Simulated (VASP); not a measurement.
The system is ZnO2.

```
Zn O
1.0
     4.95733    0.00000    0.00000
     0.00000    4.95733    0.00000
     0.00000    0.00000    4.95733
Zn O
4 8
Direct
  0.00000 0.00000 0.00000
  0.50000 0.00000 0.50000
  0.50000 0.50000 0.00000
  0.00000 0.50000 0.50000
  0.58742 0.91258 0.08742
  0.91258 0.08742 0.58742
  0.08742 0.58742 0.91258
  0.41258 0.41258 0.41258
  0.58742 0.58742 0.58742
  0.91258 0.41258 0.08742
  0.08742 0.91258 0.41258
  0.41258 0.08742 0.91258
```

The cell comes from a database or a generator and needn't be the stable form of this composition.

```yaml
Program: VASP 6.6.1
Task: single point
Functional: PBE
Potentials_or_basis: VASP PAW PBE potentials, release 64 (Zn, O)
Cutoff: 520 eV
k_mesh: 6 × 6 × 6
Occupations: fermi-dirac, width 0.05 eV
Spin: no spin polarisation
```

On this cell: pressure -0.1 GPa; largest force 0.009 eV/Å; band gap on the k mesh 2.15 eV, indirect (least direct gap 2.29 eV).

The same run follows on a disturbed copy (atoms moved at random, drawn with an rms of 0.05 Å):

```xyz
12
Lattice="4.9573 0.0000 0.0000 0.0000 4.9573 0.0000 0.0000 0.0000 4.9573" Properties=species:S:1:pos:R:3 pbc="T T T"
Zn    0.0303   -0.0220    0.0130
Zn    2.4893   -0.0064    2.5077
Zn    2.4767    2.4752   -0.0024
Zn    0.0203    2.4834    2.4981
O     2.9118    4.5164    0.3989
O     4.5093    0.4421    2.9485
O     0.3958    2.9668    4.5426
O     2.0224    2.0059    2.0554
O     2.9161    2.9074    2.8987
O     4.5297    2.0959    0.4346
O     0.4525    4.4865    2.0640
O     2.0261    0.4409    4.4652
```

Q: What does the disturbed cell give?

A: The energy moves by +10.6 meV/atom; pressure -0.4 GPa; largest force 1.034 eV/Å; band gap on the k mesh 1.84 eV, indirect (least direct gap 2.06 eV).

Forces in eV/Å, atoms in the order of the input:
```
Zn  -0.265  0.402  0.117
Zn   0.047 -0.114 -0.386
Zn  -0.010  0.022  0.009
Zn  -0.180 -0.120 -0.042
O   -0.332  0.382 -0.065
O    0.584 -0.495 -0.639
O    0.647 -0.133 -0.411
O    0.360  0.431 -0.005
O   -0.251 -0.311 -0.115
O   -0.452 -0.655  0.414
O   -0.560  0.801  0.337
O    0.412 -0.211  0.785
```

Stress tensor (GPa, compression positive):
```
-0.55  1.11 -0.67
 1.11 -0.30 -0.75
-0.67 -0.75 -0.22
```

A k mesh can miss the band edges.

Cost: of two timed runs behind this (PBE single point; inputs of 12 atoms), the shorter took 6 min of wall time and the longer 30 min, on one MPI rank of AMD EPYC 7571. Launch command: `mpirun -np 1 vasp_std > vasp.out`. The hosts were shared with other jobs, which can slow a run.
